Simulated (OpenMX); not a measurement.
# PbF2 (Fluorocronite) (Fm-3m) in OpenMX: reference runs, part 2 of 3

OpenMX 3.8.5.

## Step 3: Single point, PBE (atoms moved at random, drawn with an rms of 0.05 Å)

Contents of PbF2.dat:

```
System.CurrrentDirectory             ./
System.Name                          PbF2
DATA.PATH                            ./DFT_DATA13
level.of.stdout                      1
level.of.fileout                     0
Species.Number                       2
<Definition.of.Atomic.Species
  Pb  Pb8.0-s3p2d2f1         Pb_PBE13
  F   F6.0-s2p2d1            F_PBE13
Definition.of.Atomic.Species>

Atoms.Number                         3
Atoms.SpeciesAndCoordinates.Unit     FRAC
<Atoms.SpeciesAndCoordinates
    1  Pb   -0.0176050000   -0.0002580000    0.0020670000   7.000  7.000
    2  F     0.7516350000    0.7437150000    0.7602180000   3.500  3.500
    3  F     0.2651850000    0.2496610000    0.2421990000   3.500  3.500
Atoms.SpeciesAndCoordinates>

Atoms.UnitVectors.Unit               Ang
<Atoms.UnitVectors
     0.0000000000    2.9636600000    2.9636600000
     2.9636600000    0.0000000000    2.9636600000
     2.9636600000    2.9636600000    0.0000000000
Atoms.UnitVectors>

scf.XcType                           GGA-PBE
scf.SpinPolarization                 off
scf.ElectronicTemperature            580.226
scf.energycutoff                     500.0
scf.maxIter                          100
scf.EigenvalueSolver                 band
scf.Kgrid                            9 9 9
scf.Mixing.Type                      rmm-diisk
scf.Init.Mixing.Weight               0.05
scf.Min.Mixing.Weight                0.001
scf.Max.Mixing.Weight                0.3
scf.Mixing.History                   25
scf.Mixing.StartPulay                8
scf.criterion                        1.0e-8
scf.stress.tensor                    on
MD.Type                              nomd
```

Potentials or basis: OpenMX 2013 PBE set, Pb8.0-s3p2d2f1, F6.0-s2p2d1, grid cutoff 500 Ry.

Command:

```sh
$ openmx PbF2.dat -nt 1 > PbF2.std
```

PbF2.out:

```text
Required cutoff energy (Ryd) for 3D-grids = 500.0000
      Used cutoff energy (Ryd) for 3D-grids = 477.8940, 477.8940, 477.8940
  Num. of grids of a-, b-, and c-axes = 45, 45, 45

  Num.Grid1.    45
  Num.Grid2.    45
  Num.Grid3.    45

  Cell_Volume =    351.327090214424 (Bohr^3)
  GridVol     =      0.003855441319 (Bohr^3)
  Cell vectors (bohr) of the grid cell (gtv)
    gtv_a =  0.000000000000,  0.124455673851,  0.124455673851
    gtv_b =  0.124455673851,  0.000000000000,  0.124455673851
    gtv_c =  0.124455673851,  0.124455673851,  0.000000000000
    |gtv_a| =  0.176006901875
    |gtv_b| =  0.176006901875
    |gtv_c| =  0.176006901875

***********************************************************

***********************************************************
                  SCF history at MD= 1
***********************************************************

   SCF=   1  NormRD=  1.000000000000  Uele= -18.034868471289
   SCF=   2  NormRD=  2.261461419230  Uele= -17.879763981949
   SCF=   3  NormRD=  2.209186839477  Uele= -17.859002199066
   SCF=   4  NormRD=  1.098198430234  Uele= -17.421933102602
   SCF=   5  NormRD=  0.508918307827  Uele= -17.141729721609
   SCF=   6  NormRD=  0.404333749508  Uele= -17.044054431887
   SCF=   7  NormRD=  0.296311788509  Uele= -17.042133211155
   SCF=   8  NormRD=  0.208297202422  Uele= -17.043931524173
   SCF=   9  NormRD=  0.010728657784  Uele= -17.032595095613
   SCF=  10  NormRD=  0.008590317111  Uele= -17.020110728752
   SCF=  11  NormRD=  0.000662204773  Uele= -17.019822684685
   SCF=  12  NormRD=  0.000354149226  Uele= -17.019590289890
   SCF=  13  NormRD=  0.000024430042  Uele= -17.019587492586
   SCF=  14  NormRD=  0.000025157738  Uele= -17.019570415176
   SCF=  15  NormRD=  0.000003796480  Uele= -17.019568629422
   SCF=  16  NormRD=  0.000000942178  Uele= -17.019570123501
   SCF=  17  NormRD=  0.000000177254  Uele= -17.019570587469
   SCF=  18  NormRD=  0.000000056814  Uele= -17.019570658954
   SCF=  19  NormRD=  0.000000012154  Uele= -17.019570683939
   SCF=  20  NormRD=  0.000000001430  Uele= -17.019570690126

***********************************************************
        Total energy (Hartree) at MD = 1
[... 168 lines left out ...]
  dyz         0    0.999371757  0.999371757   1.998743514   0.000000000
   sum over m      4.997343751  4.997343751   9.994687503   0.000000000
  d3z^2-r^2   1    0.012805889  0.012805889   0.025611777   0.000000000
  dx^2-y^2    1    0.012844904  0.012844904   0.025689808   0.000000000
  dxy         1    0.013938910  0.013938910   0.027877820   0.000000000
  dxz         1    0.013903093  0.013903093   0.027806186   0.000000000
  dyz         1    0.014007670  0.014007670   0.028015340   0.000000000
   sum over m      0.067500465  0.067500465   0.135000931   0.000000000
   sum over m+mul  5.064844217  5.064844217  10.129688434   0.000000000
  f5z^2-3r^2  0    0.002986467  0.002986467   0.005972935   0.000000000
  f5xz^2-xr^2 0    0.001392178  0.001392178   0.002784355   0.000000000
  f5yz^2-yr^2 0    0.001340600  0.001340600   0.002681200   0.000000000
  fzx^2-zy^2  0    0.000414537  0.000414537   0.000829073   0.000000000
  fxyz        0    0.013119470  0.013119470   0.026238939   0.000000000
  fx^3-3*xy^2 0    0.002012881  0.002012881   0.004025763   0.000000000
  f3yx^2-y^3  0    0.002055350  0.002055350   0.004110701   0.000000000
   sum over m      0.023321483  0.023321483   0.046642967   0.000000000
   sum over m+mul  0.023321483  0.023321483   0.046642967   0.000000000

    2    F          Up spin      Down spin     Sum           Diff
            multiple
  s           0    0.976229264  0.976229264   1.952458528   0.000000000
   sum over m      0.976229264  0.976229264   1.952458528   0.000000000
  s           1    0.003425518  0.003425518   0.006851037   0.000000000
   sum over m      0.003425518  0.003425518   0.006851037   0.000000000
   sum over m+mul  0.979654782  0.979654782   1.959309564   0.000000000
  px          0    0.929459453  0.929459453   1.858918906   0.000000000
  py          0    0.929941930  0.929941930   1.859883860   0.000000000
  pz          0    0.929674484  0.929674484   1.859348968   0.000000000
   sum over m      2.789075867  2.789075867   5.578151735   0.000000000
  px          1    0.001474787  0.001474787   0.002949575   0.000000000
  py          1    0.001513553  0.001513553   0.003027106   0.000000000
  pz          1    0.001473849  0.001473849   0.002947699   0.000000000
[... 20 lines left out ...]
   sum over m      2.789125695  2.789125695   5.578251391   0.000000000
  px          1    0.001443981  0.001443981   0.002887962   0.000000000
  py          1    0.001470055  0.001470055   0.002940111   0.000000000
  pz          1    0.001482809  0.001482809   0.002965618   0.000000000
   sum over m      0.004396846  0.004396846   0.008793691   0.000000000
   sum over m+mul  2.793522541  2.793522541   5.587045082   0.000000000
  d3z^2-r^2   0    0.000653988  0.000653988   0.001307976   0.000000000
  dx^2-y^2    0    0.000647241  0.000647241   0.001294482   0.000000000
  dxy         0    0.001490629  0.001490629   0.002981258   0.000000000
  dxz         0    0.001478967  0.001478967   0.002957935   0.000000000
  dyz         0    0.001469238  0.001469238   0.002938475   0.000000000
   sum over m      0.005740062  0.005740062   0.011480125   0.000000000
   sum over m+mul  0.005740062  0.005740062   0.011480125   0.000000000

***********************************************************
       xyz-coordinates (Ang) and forces (Hartree/Bohr)
***********************************************************

<coordinates.forces
  3
    1    Pb     2.96902   2.91761   5.87438  -0.000891389315  0.003089112744  0.002878505268
    2     F     4.45715   4.48062   4.43171  -0.002006411058 -0.001894343486  0.001297714501
    3     F     1.45771   1.50371   1.52583   0.002751726084 -0.001104084907 -0.004038848546
coordinates.forces>

***********************************************************
       Fractional coordinates of the final structure
***********************************************************

     1     Pb     0.98239500000000   0.99974200000000   0.00206700000000
     2      F     0.75163500000000   0.74371500000000   0.76021800000000
     3      F     0.26518500000000   0.24966100000000   0.24219900000000
```

PbF2.std:

```text
*******************************************************
 Welcome to OpenMX   Ver. 3.8.5
 Copyright (C), 2002-2014, T. Ozaki
 OpenMX comes with ABSOLUTELY NO WARRANTY.
 This is free software, and you are welcome to
 redistribute it under the constitution of the GNU-GPL.
*******************************************************
[... 225 lines left out ...]
  Uzs   =       0.000000000000
  Uzo   =       0.000000000000
  Uef   =       0.000000000000
  UvdW  =       0.000000000000
  Utot  =    -114.019933655537

*******************************************************
             MD or geometry opt. at MD = 1
*******************************************************

outputting data on grids to files...

The calculation was normally finished.
```

Results:

```
Free energy            : -3102.6405 eV
Pressure               : 3.9 GPa
Largest force          : 0.258 eV/Å
Band gap on the k mesh : 4.38 eV, indirect (least direct gap 4.59 eV)
Mulliken charges       : Pb +1.12; F -0.56 e
```

Forces in eV/Å, atoms in the order of the input:
```
Pb  -0.046  0.159  0.148
F   -0.103 -0.097  0.067
F    0.141 -0.057 -0.208
```

Caveat: the basis has few d functions beyond the semicore shells, which can make volumes several per cent too large; Mulliken charges move with the basis; spin-orbit coupling is left out, which as a rule narrows the gap of such compounds by several tenths of an eV; an odd mesh through Γ misses points on the zone boundary, where band edges often lie; the basis of atomic orbitals isn't converged, which shifts pressures, moduli and gaps.

## Step 4: Single point, PBE, 17.01 Å³/atom (volume scaled by 0.98)

Changes to PbF2.dat since step 3:

```diff
@@ -14,5 +14,5 @@
 <Atoms.SpeciesAndCoordinates
-    1  Pb   -0.0176050000   -0.0002580000    0.0020670000   7.000  7.000
-    2  F     0.7516350000    0.7437150000    0.7602180000   3.500  3.500
-    3  F     0.2651850000    0.2496610000    0.2421990000   3.500  3.500
+    1  Pb    0.0000000000    0.0000000000    0.0000000000   7.000  7.000
+    2  F     0.7500000000    0.7500000000    0.7500000000   3.500  3.500
+    3  F     0.2500000000    0.2500000000    0.2500000000   3.500  3.500
 Atoms.SpeciesAndCoordinates>
@@ -21,5 +21,5 @@
 <Atoms.UnitVectors
-     0.0000000000    2.9636600000    2.9636600000
-     2.9636600000    0.0000000000    2.9636600000
-     2.9636600000    2.9636600000    0.0000000000
+     0.0000000000    2.9437690651    2.9437690651
+     2.9437690651    0.0000000000    2.9437690651
+     2.9437690651    2.9437690651    0.0000000000
 Atoms.UnitVectors>
@@ -29,3 +29,2 @@
 scf.ElectronicTemperature            580.226
-scf.energycutoff                     500.0
 scf.maxIter                          100
@@ -40,3 +39,4 @@
 scf.criterion                        1.0e-8
-scf.stress.tensor                    on
 MD.Type                              nomd
+scf.Ngrid                            45 45 45
+scf.energycutoff                     500.0
```

Potentials or basis: OpenMX 2013 PBE set, Pb8.0-s3p2d2f1, F6.0-s2p2d1, fixed grid of 45 × 45 × 45 points.

Command:

```sh
$ openmx PbF2.dat -nt 1 > PbF2.std
```

Hardware: 1 thread of Arm Neoverse V1, shared host.

Results (log left out):

| Property | Result |
| --- | --- |
| Free energy | -3102.6266 eV |
| Band gap on the k mesh | 4.42 eV, indirect (least direct gap 4.59 eV) |
| Mulliken charges | Pb +1.12; F -0.56 e |

Caveat: the basis has few d functions beyond the semicore shells, which can make volumes several per cent too large; Mulliken charges move with the basis; spin-orbit coupling is left out, which as a rule narrows the gap of such compounds by several tenths of an eV; an odd mesh through Γ misses points on the zone boundary, where band edges often lie; the basis of atomic orbitals isn't converged, which shifts pressures, moduli and gaps.

(Continued in part 3 of 3.)
